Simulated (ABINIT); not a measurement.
## CuO (Tenorite): single point with PBE

The system is CuO (Tenorite).

```xyz
4
Lattice="2.3418 -1.7113 0.0000 2.3418 1.7113 0.0000 -0.8500 0.0000 5.0579" Properties=species:S:1:pos:R:3 pbc="T T T"
Cu    0.7459   -0.8557    2.5289
Cu    1.1709    0.8557    0.0000
O     1.7043    0.2793    3.7934
O     2.1293   -0.2793    1.2645
```

```yaml
Program: ABINIT 10.8.3 (patched build)
Task: single point
Functional: PBE
Potentials_or_basis: PseudoDojo NC SR PBE v0.4 stringent
Cutoff: 1415 eV
k_mesh: 8 × 8 × 4
Occupations: fermi-dirac, width 0.05 eV
Spin: no spin polarisation
```

```yaml
Pressure: 5.6 GPa
Largest_force: 0.284 eV/Å
Band_gap_on_the_k_mesh: none (metal or under the smearing width)
Valence_electrons_inside_the_program's_atomic_spheres: Cu 17.30; O 6.20
```

Forces in eV/Å, atoms in the order of the input:
```
Cu   0.000  0.000  0.000
Cu   0.000  0.000  0.000
O    0.000 -0.284  0.000
O    0.000  0.284  0.000
```

Stress tensor (GPa, compression positive):
```
 5.22  0.00 -1.00
 0.00  6.87  0.00
-1.00  0.00  4.56
```

Levels at points of the mesh, in eV from the Fermi level:
```
           k point  band 21  band 22  band 23  band 24  band 25  band 26  band 27  band 28  band 29  band 30
(0.00, 0.00, 0.00)    -2.34    -2.17    -2.11    -1.61     0.20     0.92     1.68     5.99     8.10    13.33
(0.50, 0.00, 0.00)    -2.00    -1.56    -1.50    -1.36    -0.02     0.23     4.81     6.26     6.89    11.07
(0.50, 0.50, 0.00)    -2.08    -2.08    -1.66    -1.17    -0.63     1.05     3.29     7.05     8.45     9.96
(0.00, 0.00, 0.50)    -2.18    -2.18    -1.50    -1.50     0.22     0.22     3.89     3.89    11.64    11.64
(0.50, 0.00, 0.50)    -2.16    -2.09    -1.68    -1.56    -0.09     0.73     5.06     6.48     8.01     8.52
(0.50, 0.50, 0.50)    -1.62    -1.62    -1.26    -1.26    -0.43    -0.43     5.17     5.17     8.96     8.96
```

Wall time 8.6 min on 1 thread of Arm Neoverse V1, on a shared host, peak memory 0.24 GiB.

Caveat: the run has no spin polarisation; semilocal functionals often make such compounds metallic where correlation or magnetic order opens a gap, which also shifts bond lengths. With open d or f shells a metallic result of PBE can be an artefact of self-interaction; +U or a hybrid may open a gap.
